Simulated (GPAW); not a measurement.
Crystal: MoSe2.

```
Mo Se
1.0
     3.28800    0.00000    0.00000
    -1.64400    2.84749    0.00000
     0.00000    0.00000   12.90000
Mo Se
2 4
Direct
  0.66667 0.33333 0.75000
  0.33333 0.66667 0.25000
  0.66667 0.33333 0.37500
  0.33333 0.66667 0.87500
  0.66667 0.33333 0.12500
  0.33333 0.66667 0.62500
```

* Program: GPAW 26.7.0
* Task: relaxation of cell and atoms
* Functional: PBEsol
* Dispersion: D3(BJ)
* Potentials or basis: PAW data sets generated in the run's folder for this functional
* Cutoff: 600 eV
* Basis: pw
* k mesh: 6 × 6 × 2
* Occupations: fermi-dirac, width 0.05 eV
* Spin: no spin polarisation

At the start: pressure -0.4 GPa; volume 20.13 Å³/atom.

**Question.** Where does the relaxation end?

**Answer.** Over 14 steps the energy falls by 33.9 meV/atom and the volume is 18.54 Å³/atom (-7.9 %); space group P6_3/mmc (No. 194, to 0.05 Å).

Step by step:
```
step  energy change (eV)  largest force (eV/Å)  pressure (GPa)  volume (Å³)
   1              0.0000                0.8152           -0.38       120.78
   2             -0.0369                0.5808           -1.40       120.74
   3             -0.0904                0.0000           -3.72       120.18
   4             -0.1024                0.0902           -3.85       119.61
   5             -0.1420                0.2470           -3.06       116.67
   6             -0.1601                0.1676           -1.53       114.63
   7             -0.1678                0.0003           -0.17       113.63
   8             -0.1702                0.0792            0.23       113.51
   9             -0.1739                0.1587            0.56       113.36
  10             -0.1818                0.2480            0.94       112.92
  11             -0.1931                0.2740            1.11       112.01
  12             -0.2006                0.1684            0.74       111.28
  13             -0.2033                0.0437            0.17       111.21
  14             -0.2037                0.0010           -0.01       111.25
```

Final structure:
```xyz
6
Lattice="3.2275 0.0000 0.0000 -1.6138 2.7951 0.0000 0.0000 0.0000 12.3320" Properties=species:S:1:pos:R:3 pbc="T T T"
Mo    1.6138    0.9317    9.2490
Mo    0.0000    1.8634    3.0830
Se    1.6138    0.9317    4.7531
Se    0.0000    1.8634   10.9191
Se    1.6138    0.9317    1.4129
Se    0.0000    1.8634    7.5790
```

Caveat: the k mesh is coarse; the real-space grid changes only in steps as the cell moves.

Cost: the PBEsol+D3(BJ) cell relaxation behind this (6 atoms in its input) took 5 min of wall time on one thread of Intel Xeon 6975P-C (Granite Rapids). The host was shared with other jobs, which can slow a run.
